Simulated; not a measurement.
Crystal: TlCl.

```
CELL_PARAMETERS angstrom
3.83400 0.00000 0.00000
0.00000 3.83400 0.00000
0.00000 0.00000 3.83400
ATOMIC_POSITIONS crystal
Tl 0.00000 0.00000 0.00000
Cl 0.50000 0.50000 0.50000
```

Base run:

```yaml
Program: an electronic-structure code
Functional: PBEsol0
Potentials_or_basis: built-in PAW
Cutoff: "420 eV (not typed: the program's choice for these potentials)"
k_mesh: 4 × 4 × 4
Occupations: fermi-dirac, width 0.05 eV
Spin: no spin polarisation
```

Its results: band gap on the k mesh 3.37 eV, direct; pressure -1.0 GPa.

After a change of settings the same cell gave: band gap on the k mesh 3.79 eV, direct; pressure 0.3 GPa. Which change was it?
A. functional from PBEsol0 to HSEsol
B. functional from PBEsol0 to HF
C. functional from PBEsol0 to r2SCANh; cutoff from 420 eV (not typed: the program's choice for these potentials) to 500 eV (not typed: the program's choice for these potentials)
D. functional from PBEsol0 to r2SCAN0; cutoff from 420 eV (not typed: the program's choice for these potentials) to 500 eV (not typed: the program's choice for these potentials)

D.

Caveats: spin-orbit coupling is left out, which as a rule narrows the gap of such compounds by several tenths of an eV; the PAW data sets come from PBE, with cores solved anew for the run's functional, which leaves a small shift of forces and pressure; the thresholds are loose for stress.

Cost: 7 timed runs behind this (inputs of 2 atoms) took 2.1 to 4.2 min of wall time each (median 2.7 min), on 2 threads of Intel Xeon at 2.5 GHz (Skylake/Cascade Lake). Among them: PBEsol0 band structure, 2.1 min; HSEsol band structure, 2.2 min; r2SCAN0 band structure, 3.1 min; HF band structure, 4.2 min. The times give a sense of scale, and aren't a controlled comparison. The hosts were shared, and the program was a development build.
